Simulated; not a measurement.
**H in Bi₂TeO₂**

Computed with DFT PBE+D3(BJ), scalar-relativistic, plane waves, PAW.

Cutoff 420 eV; k points 8×8×6 on the computed 5-atom cell (Γ-centred); Gaussian smearing, width 0.10 eV; no spin polarisation for the host; each changed cell takes a mesh and smearing chosen by its own gap and starts from the host's moments or customary ones, or runs without spin. Cells and atoms are relaxed to the nearest stationary point that keeps the symmetry of their start (forces under 0.02 to 0.04 eV/Å, stress under 0.1 to 0.2 GPa); energies are at zero smearing, without zero-point or thermal terms.

Relaxed host (gap on the mesh 0 eV):

```
Bi Te O
1.0
     2.81773   -2.81780   -0.00102
     2.81773    2.81780   -0.00102
    -2.81098    0.00000    6.33189
Bi Te O
2 1 2
Cartesian
  2.8213 0.0069 1.9231
  0.0032 0.0069 4.4067
  2.8177 -2.7992 -0.0010
  1.4122 -1.3966 3.1649
  1.4122 1.4214 3.1649
```

Cases: (1) 2 H in a 1×1×1 repeat of the cell, at (0.917 0.750 0.667), (0.250 0.083 0.333) in fractions of that repeat, 1.99 Å from the nearest atom of the relaxed host.

The table gives the energy per H taken from half an H2 molecule (negative: uptake is favourable), the swelling and the final surroundings.

```tsv
case	formula	energy per H (eV)	ΔV (%)	principal strains (%)	nearest host atoms of the first H	gap (eV)
1	Bi2TeH2O2	1.10	+13.9	+11.8 +10.5 -7.8	2 (BiTe) from 1.92 Å	0.27
```

Each ion keeps what symmetry its start has, so a lower place off a symmetric site can be missed, above all for H.

Relaxed structure of case 1:

```
Bi Te O H
1.0
     3.03964   -3.15141   -0.18113
     3.03964    3.15141   -0.18113
    -3.43646    0.00000    6.18321
Bi Te O H
2 1 2 2
Cartesian
  2.7576 -0.1408 1.8979
  -0.1148 -0.1408 3.9231
  3.0396 -3.2927 -0.1811
  1.3214 -1.5591 2.9105
  1.3214 1.2780 2.9105
  3.2256 -0.1412 3.9959
  -0.5828 -0.1412 1.8251
```

Spin-orbit coupling is left out. In Bi2TeH2O2 a bond of the host changes by more than 0.6 Å or the volume by a third: the framework has rearranged or swollen or shrunk strongly, and the figure may no longer describe a topotactic step.

Cost: 2 runs of about 10 core-minutes in all, on Intel Xeon Processor @ 2.50GHz (Skylake/Cascade Lake) (shared hosts).